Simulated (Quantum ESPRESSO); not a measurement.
# PdPt in Quantum ESPRESSO: notebook

The runs below take PdPt through work function, with PBE.

All numbers are computed with Quantum ESPRESSO 7.5; they aren't measurements. Logs are shortened: lines on timing, memory, paths and dates and some standing lists are left out, and cuts for length are marked.

**1. The structure**

The cell holds a slab with vacuum, 6 atoms: a = 2.767 Å, b = 2.767 Å, c = 26.401 Å, α = 90.00°, β = 90.00°, γ = 120.00°.

**2. Work function, PBE**

pw.in reads:

```
&CONTROL
  calculation = 'scf'
  prefix = 'pwscf'
  outdir = './tmp'
  pseudo_dir = './pseudo'
  tprnfor = .true.
  disk_io = 'low'
  tefield = .true.
  dipfield = .true.
/
&SYSTEM
  ibrav = 0
  celldm(1) = 8
  nat = 6
  ntyp = 2
  ecutwfc = 25
  ecutrho = 101
  nbnd = 69
  occupations = 'smearing'
  smearing = 'fd'
  degauss = 0.00367493
  edir = 3
  emaxpos = 0.981
  eopreg = 0.0379
  eamp = 0
/
&ELECTRONS
  conv_thr = 6d-09
  electron_maxstep = 150
  mixing_beta = 0.3
  mixing_mode = 'local-TF'
/
ATOMIC_SPECIES
Pt   195.0840 Pt.upf
Pd   106.4200 Pd.upf
CELL_PARAMETERS alat
  0.6535623933140  -0.0000000000000   0.0000000000000
 -0.3267811966665   0.5660016355735   0.0000000000000
  0.0000000000000   0.0000000000000   6.2363128613378
ATOMIC_POSITIONS crystal
Pt     0.3333333333    0.6666666667    0.2840810397
Pd     0.6666666667    0.3333333333    0.3704486238
Pt     0.0000000000    0.0000000000    0.4568162079
Pd     0.3333333333    0.6666666667    0.5431837921
Pt     0.6666666666    0.3333333333    0.6295513762
Pd     0.0000000000    0.0000000000    0.7159189603
K_POINTS automatic
11 11 1 0 0 0
```

pp_density.in reads:

```
&INPUTPP
  prefix = 'pwscf'
  outdir = './tmp'
  filplot = 'density.dat'
  plot_num = 0
/
&PLOT
  nfile = 1
  filepp(1) = 'density.dat'
  iflag = 3
  output_format = 6
  fileout = 'density.cube'
/
```

pp_potential.in reads:

```
&INPUTPP
  prefix = 'pwscf'
  outdir = './tmp'
  filplot = 'potential.dat'
  plot_num = 11
/
&PLOT
  nfile = 1
  filepp(1) = 'potential.dat'
  iflag = 3
  output_format = 6
  fileout = 'potential.cube'
/
```

pp_elf.in reads:

```
&INPUTPP
  prefix = 'pwscf'
  outdir = './tmp'
  filplot = 'elf.dat'
  plot_num = 8
/
&PLOT
  nfile = 1
  filepp(1) = 'elf.dat'
  iflag = 3
  output_format = 6
  fileout = 'elf.cube'
/
```

Potentials or basis: unnamed-code NC SR PBE.

The run is started by

```bash
> OMP_NUM_THREADS=1 mpirun -n 2 pw.x -nk 2 -in pw.in > pw.out
> OMP_NUM_THREADS=1 mpirun -n 1 pp.x -in pp_density.in > pp_density.out
> OMP_NUM_THREADS=1 mpirun -n 1 pp.x -in pp_potential.in > pp_potential.out
> OMP_NUM_THREADS=1 mpirun -n 1 pp.x -in pp_elf.in > pp_elf.out
```

pw.out:

```text
[... set-up lines left out ...]
     Self-consistent Calculation

     iteration #  1     ecut=    25.00 Ry     beta= 0.30
     Davidson diagonalization with overlap
     ethr =  1.00E-02,  avg # of iterations =  6.5

     negative rho (up, down):  6.347E-02 0.000E+00

     Adding external electric field

     Computed dipole along edir(3) :
        Dipole               -0.0999 Ry au,         -0.2538 Debye
        Dipole field         -0.0011 Ry au,

        Potential amp.        0.1020 Ry
        Total length         47.9997 bohr

     total energy              =   -1582.03511407 Ry
     estimated scf accuracy    <      44.79927201 Ry

     iteration #  2     ecut=    25.00 Ry     beta= 0.30
     Davidson diagonalization with overlap
     ethr =  1.00E-02,  avg # of iterations =  1.0

     negative rho (up, down):  5.552E-02 0.000E+00

     Adding external electric field

     Computed dipole along edir(3) :
        Dipole               -0.0676 Ry au,         -0.1717 Debye
        Dipole field         -0.0007 Ry au,

        Potential amp.        0.0690 Ry
        Total length         47.9997 bohr

     total energy              =   -1581.71122774 Ry
     estimated scf accuracy    <      19.75397247 Ry

     iteration #  3     ecut=    25.00 Ry     beta= 0.30
     Davidson diagonalization with overlap
     ethr =  1.00E-02,  avg # of iterations =  1.0

     negative rho (up, down):  5.251E-02 0.000E+00

     Adding external electric field

     Computed dipole along edir(3) :
        Dipole               -0.0615 Ry au,         -0.1562 Debye
        Dipole field         -0.0007 Ry au,

        Potential amp.        0.0628 Ry
        Total length         47.9997 bohr

     total energy              =   -1581.77550695 Ry
     estimated scf accuracy    <       3.88878009 Ry

     iteration #  4     ecut=    25.00 Ry     beta= 0.30
     Davidson diagonalization with overlap
     ethr =  3.60E-03,  avg # of iterations =  1.0

     negative rho (up, down):  3.905E-02 0.000E+00

     Adding external electric field

     Computed dipole along edir(3) :
        Dipole               -0.0553 Ry au,         -0.1405 Debye
        Dipole field         -0.0006 Ry au,

        Potential amp.        0.0565 Ry
        Total length         47.9997 bohr

     total energy              =   -1581.73789883 Ry
     estimated scf accuracy    <       0.68555601 Ry
[... 262 lines left out ...]
     total energy              =   -1581.70062253 Ry
     estimated scf accuracy    <       0.00000260 Ry

     iteration # 20     ecut=    25.00 Ry     beta= 0.30
     Davidson diagonalization with overlap
     ethr =  2.40E-09,  avg # of iterations =  1.1

     Adding external electric field

     Computed dipole along edir(3) :
        Dipole               -0.0191 Ry au,         -0.0485 Debye
        Dipole field         -0.0002 Ry au,

        Potential amp.        0.0195 Ry
        Total length         47.9997 bohr

     total energy              =   -1581.70062305 Ry
     estimated scf accuracy    <       0.00000074 Ry

     iteration # 21     ecut=    25.00 Ry     beta= 0.30
     Davidson diagonalization with overlap
     ethr =  6.89E-10,  avg # of iterations =  1.0

     Adding external electric field

     Computed dipole along edir(3) :
        Dipole               -0.0191 Ry au,         -0.0487 Debye
        Dipole field         -0.0002 Ry au,

        Potential amp.        0.0196 Ry
        Total length         47.9997 bohr

     total energy              =   -1581.70062342 Ry
     estimated scf accuracy    <       0.00000025 Ry

     iteration # 22     ecut=    25.00 Ry     beta= 0.30
     Davidson diagonalization with overlap
     ethr =  2.35E-10,  avg # of iterations =  1.0

     Adding external electric field

     Computed dipole along edir(3) :
        Dipole               -0.0193 Ry au,         -0.0490 Debye
        Dipole field         -0.0002 Ry au,

        Potential amp.        0.0197 Ry
        Total length         47.9997 bohr

     End of self-consistent calculation

          k = 0.0000 0.0000 0.0000 (  2377 PWs)   bands (ev):

   -85.8777 -85.7938 -85.3608 -79.4389 -79.3732 -79.0581 -47.6437 -47.6115
   -47.2560 -47.2560 -47.2016 -47.2016 -47.0776 -46.9779 -46.9779 -45.0281
   -44.9793 -44.9188 -44.9188 -44.8851 -44.8851 -44.5425 -44.5425 -44.3887
     0.4801   0.9490   1.6152   2.2124   2.4977   2.8688   5.0279   5.0536
     5.0536   5.2088   5.2088   5.2281   5.5325   5.5658   5.5658   5.9214
     6.0019   6.0019   6.1154   6.1154   6.4361   6.4361   6.9654   7.3092
     7.3092   7.3376   7.3376   7.6701   7.6701   7.8681   7.8681   8.1951
     8.1951   8.2568   8.2568   8.5725   8.8594  11.3475  12.0018  13.2249
    14.7154  16.6113  17.0429  19.1902  19.5460

          k = 0.0000 0.1606 0.0000 (  2465 PWs)   bands (ev):

   -86.2327 -86.1604 -85.7332 -79.5952 -79.5595 -79.2335 -47.6437 -47.6130
   -47.4251 -47.3897 -47.3691 -47.3402 -47.1574 -47.1050 -47.0787 -45.0251
   -44.9770 -44.9477 -44.9267 -44.9141 -44.8931 -44.5714 -44.5503 -44.3855
     0.6580   1.1907   1.8727   2.4367   2.7249   3.0734   4.6545   4.7165
     4.8619   5.0704   5.1159   5.2414   5.2980   5.3397   5.4543   5.6192
     5.6386   5.7034   5.7866   5.9297   6.0211   6.2468   6.2603   6.8806
     6.9634   7.1858   7.2816   7.3379   7.4558   7.4996   7.7858   7.8579
     8.1659   8.2813   8.5678   9.5475  10.0494  11.5781  12.2191  13.4435
    14.8541  16.7497  16.8865  19.3328  19.5336

          k = 0.0000 0.3212 0.0000 (  2473 PWs)   bands (ev):

   -86.2699 -86.2262 -85.7892 -79.6140 -79.5860 -79.2565 -47.6397 -47.6091
   -47.4992 -47.4619 -47.4271 -47.3933 -47.2298 -47.1609 -47.0739 -45.0212
   -45.0164 -44.9874 -44.9688 -44.9449 -44.9113 -44.6449 -44.5684 -44.3763
     1.3553   1.8601   2.5000   2.9311   3.2204   3.4892   4.1113   4.3365
     4.4440   4.7131   4.8527   5.1267   5.2825   5.4567   5.6117   5.6746
     5.7332   5.8314   5.9393   5.9793   6.1357   6.2339   6.4463   6.5246
     6.6963   6.8274   6.9486   7.1456   7.4800   7.4906   7.8136   8.1782
     8.3515   8.3786   9.5436  10.8413  11.6468  12.3269  12.8843  14.1444
    15.3338  17.0911  17.2940  19.8073  19.9568

          k = 0.0000 0.4818 0.0000 (  2493 PWs)   bands (ev):

   -86.3962 -86.2875 -85.8722 -79.6637 -79.6105 -79.2900 -47.6379 -47.6122
   -47.6018 -47.5753 -47.4839 -47.4372 -47.3415 -47.2092 -47.0711 -45.1164
   -45.0827 -45.0049 -44.9682 -44.9580 -44.9345 -44.7404 -44.5917 -44.3643
     2.1195   2.4040   2.8158   3.0763   3.3347   3.4605   3.7199   4.0316
     4.3243   4.6135   4.7970   4.9778   5.2543   5.5089   5.6978   5.7253
     5.8699   6.0623   6.0658   6.3658   6.3746   6.6213   6.7995   6.8249
     7.0654   7.1242   7.2626   7.4154   7.6383   7.7732   7.8594   8.2172
     8.4558   9.0032  10.4851  12.0538  13.0174  13.6712  13.9019  15.2990
    16.0104  17.7310  18.1726  20.1540  20.4336

          k = 0.0000 0.6425 0.0000 (  2517 PWs)   bands (ev):

   -86.4823 -86.3959 -85.9792 -79.6997 -79.6568 -79.3341 -47.7023 -47.6754
   -47.6399 -47.6102 -47.5236 -47.4903 -47.4344 -47.2569 -47.0781 -45.2025
   -45.1686 -44.9946 -44.9895 -44.9559 -44.9479 -44.8268 -44.6130 -44.3534
     2.1692   2.4277   2.6685   2.8441   2.9433   3.1904   3.3713   3.7095
     4.0343   4.6061   5.0177   5.1946   5.3310   5.4786   5.7143   5.8908
     6.0056   6.4365   6.6900   7.0154   7.1038   7.4414   7.6050   7.6928
     7.7949   7.8345   8.0009   8.0787   8.1313   8.1636   8.2967   8.3146
     8.4993   9.7396  11.4425  13.1943  14.4907  15.1210  15.2304  16.5191
    16.8163  17.3235  18.0076  18.7074  18.8653

          k = 0.0000 0.8031 0.0000 (  2520 PWs)   bands (ev):

   -86.4973 -86.3997 -85.9876 -79.7052 -79.6563 -79.3364 -47.7563 -47.7211
   -47.6306 -47.5910 -47.5318 -47.4988 -47.4847 -47.2652 -47.0616 -45.2526
   -45.2187 -45.0019 -44.9882 -44.9683 -44.9416 -44.8771 -44.6255 -44.3466
     1.9856   2.2810   2.3810   2.7141   2.7261   2.9246   3.2568   3.5516
     3.8800   4.6090   4.8667   5.0239   5.3299   5.6612   5.8233   6.0291
     6.4937   6.6205   7.1834   7.2609   7.7289   8.0009   8.1554   8.1831
     8.2689   8.3889   8.4498   8.5395   8.6456   8.8276   8.8641   9.8937
    10.3237  10.5884  11.7437  12.7902  15.4250  15.5611  15.9581  16.5444
    16.8088  17.1654  17.5451  18.2082  18.5503
[... 615 lines left out ...]
   -86.4003 -86.3528 -85.9186 -79.6621 -79.6328 -79.3040 -47.7177 -47.6908
   -47.6250 -47.5927 -47.5064 -47.4784 -47.4482 -47.2423 -47.0600 -45.2270
   -45.1932 -45.0133 -44.9897 -44.9797 -44.9431 -44.8514 -44.6369 -44.3482
     2.2996   2.6033   2.6217   2.9903   3.0443   3.1615   3.4945   3.7657
     4.0618   4.5266   4.9026   5.1318   5.2688   5.4188   5.6036   5.9596
     6.0601   6.4954   6.6483   6.9711   7.2020   7.2810   7.7488   7.7801
     7.8416   7.9268   8.1474   8.2604   8.4290   8.5151   9.3955   9.8412
    10.0911  10.8385  12.2131  13.7449  15.4300  15.6545  16.1155  16.2720
    16.7017  17.3556  17.7128  18.2178  19.0785

          k = 0.6955-0.0803 0.0000 (  2494 PWs)   bands (ev):

   -86.3914 -86.3067 -85.8904 -79.6573 -79.6142 -79.2918 -47.6762 -47.6504
   -47.6365 -47.5986 -47.5159 -47.4898 -47.4108 -47.2544 -47.0688 -45.1930
   -45.1592 -45.0398 -45.0062 -44.9904 -44.9439 -44.8172 -44.6636 -44.3491
     2.8718   3.0086   3.2647   3.3324   3.4677   3.6524   3.7140   3.9844
     4.2687   4.4713   4.6172   4.7938   4.9899   5.0500   5.4551   5.5922
     5.7247   5.8715   6.0625   6.2896   6.5928   6.8636   6.9642   7.1651
     7.4404   7.6307   8.2026   8.3043   8.4328   8.5645   9.8124   9.9575
    10.3139  11.2100  12.6005  14.1634  15.2053  15.8509  16.0072  17.0289
    17.4849  17.6269  18.0891  18.5601  19.0068

          k = 0.6955 0.0803 0.0000 (  2494 PWs)   bands (ev):

   -86.3914 -86.3067 -85.8904 -79.6573 -79.6142 -79.2918 -47.6762 -47.6504
   -47.6365 -47.5986 -47.5159 -47.4898 -47.4108 -47.2544 -47.0688 -45.1930
   -45.1592 -45.0398 -45.0062 -44.9904 -44.9439 -44.8172 -44.6636 -44.3491
     2.8718   3.0086   3.2647   3.3324   3.4677   3.6524   3.7140   3.9844
     4.2687   4.4713   4.6172   4.7938   4.9899   5.0500   5.4551   5.5922
     5.7247   5.8715   6.0625   6.2896   6.5928   6.8636   6.9642   7.1651
     7.4404   7.6307   8.2026   8.3043   8.4328   8.5645   9.8124   9.9575
    10.3139  11.2100  12.6005  14.1634  15.2053  15.8509  16.0072  17.0289
    17.4849  17.6269  18.0891  18.5601  19.0068

          k = 0.6955 0.2409 0.0000 (  2502 PWs)   bands (ev):

   -86.4003 -86.3528 -85.9186 -79.6621 -79.6328 -79.3040 -47.7177 -47.6908
   -47.6250 -47.5927 -47.5064 -47.4784 -47.4482 -47.2423 -47.0600 -45.2270
   -45.1932 -45.0133 -44.9897 -44.9797 -44.9431 -44.8514 -44.6369 -44.3482
     2.2996   2.6033   2.6217   2.9903   3.0443   3.1615   3.4945   3.7657
     4.0618   4.5266   4.9026   5.1318   5.2688   5.4188   5.6036   5.9596
     6.0601   6.4954   6.6483   6.9711   7.2020   7.2810   7.7488   7.7801
     7.8416   7.9268   8.1474   8.2604   8.4290   8.5151   9.3955   9.8412
    10.0911  10.8385  12.2131  13.7449  15.4300  15.6545  16.1155  16.2720
    16.7017  17.3556  17.7128  18.2178  19.0787

     the Fermi energy is     8.3427 ev

!    total energy              =   -1581.70062425 Ry
     estimated scf accuracy    <          5.1E-09 Ry
     smearing contrib. (-TS)   =      -0.00817710 Ry
     internal energy E=F+TS    =   -1581.69244715 Ry

     The total energy is F=E-TS. E is the sum of the following terms:
     one-electron contribution =  -12568.60135752 Ry
     hartree contribution      =    6300.38918010 Ry
     xc contribution           =    -266.20465993 Ry
     ewald contribution        =    4952.72438625 Ry
     electric field correction =       0.00000395 Ry

     convergence has been achieved in  22 iterations

     Forces acting on atoms (cartesian axes, Ry/au):

     atom    1 type  1   force =     0.00000026    0.00000040    0.01104572
     atom    2 type  2   force =    -0.00000018   -0.00000017    0.01821263
     atom    3 type  1   force =    -0.00000002    0.00000020    0.00140729
     atom    4 type  2   force =    -0.00000005   -0.00000011   -0.00688091
     atom    5 type  1   force =     0.00000009   -0.00000004   -0.00061426
     atom    6 type  2   force =    -0.00000011   -0.00000027   -0.02317048

     Total force =     0.032253     Total SCF correction =     0.000402

=------------------------------------------------------------------------------=
   JOB DONE.
=------------------------------------------------------------------------------=
```

Wall time 3.1 min (2 MPI ranks of Arm Neoverse V2, shared host); peak memory 0.3 GiB.

The run converged, but some of its settings lie outside the range that counts as converged, so its numbers aren't taken as properties of the slab.

Results:

```
Free energy                     : -21520.1333 eV
Largest force                   : 0.596 eV/Å
Band gap on the k mesh          : none (metal or under the smearing width)
Dipole across the slab          : -0.05 D
Work function of the upper face : 6.47 eV
Work function of the lower face : 6.19 eV
```

Caveat: the cutoff lies well under what these potentials need, so the values aren't converged.

[end of part 1 of 4]
